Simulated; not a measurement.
The system is GdSi2Rh2.

```
Gd Rh Si
1.0
    -2.02712    2.02712    5.00637
     2.02712   -2.02712    5.00637
     2.02712    2.02712   -5.00637
Gd Rh Si
1 2 2
Direct
  0.00000 0.00000 0.00000
  0.25000 0.75000 0.50000
  0.75000 0.25000 0.50000
  0.37687 0.37687 0.00000
  0.62313 0.62313 0.00000
```

The cell is a database's computed one.

Base run:

- Program: an electronic-structure code
- Functional: r2SCAN
- Potentials or basis: built-in PAW
- Cutoff: 500 eV (not typed: the program's choice for these potentials)
- k mesh: 7 × 7 × 7
- Occupations: fermi-dirac, width 0.05 eV
- Spin: non-collinear spin, ferromagnetic start, spin-orbit coupling
- Starting moments: [[4.041, 4.041, 4.041], [0.346, 0.346, 0.346], [0.346, 0.346, 0.346], [0.0, 0.0, 0.0], [0.0, 0.0, 0.0]] μB

Its results: band gap on the k mesh none (metal or under the smearing width); pressure -0.3 GPa; net moment 7.27 μB per cell; largest force 0.091 eV/Å.

**Question.** The run is repeated on the same cell with these changes: functional from r2SCAN to PBEsol; cutoff from 500 eV (not typed: the program's choice for these potentials) to 420 eV (not typed: the program's choice for these potentials); moments at the start from [4.04, 4.04, 4.04, 0.35, 0.35, 0.35, 0.3 to [7.0, 0.0, 0.0, 0.6, 0.0, 0.0, 0.6, 0.0,. What comes out?

**Answer.** Band gap on the k mesh none (metal or under the smearing width); pressure -3.2 GPa; net moment 7.07 μB per cell; largest force 0.065 eV/Å.

Caveats: without U or exact exchange the f levels are misplaced, which can close gaps and shift moments and volumes; the PAW data sets come from PBE, with cores solved anew for the run's functional, which leaves a small shift of forces and pressure; the magnetic or orbital state may not be the lowest (some runs); the thresholds are loose for stress (some runs).

Wall-clock times with 5 atoms in the input: PBEsol band structure with spin-orbit coupling, 4.2 min on 2 threads of Intel Xeon Platinum 8259CL (Skylake/Cascade Lake); r2SCAN band structure with spin-orbit coupling, 5.1 min on 2 threads of Intel Xeon 6975P-C (Granite Rapids). Launch command: `dft run input.yaml --threads 2 --pin off --max-ram 5632MiB --backend cpu --events-out ev --progress --plain --runs-dir out`. The times give a sense of scale, and aren't a controlled comparison. The hosts were shared, and the program was a development build.
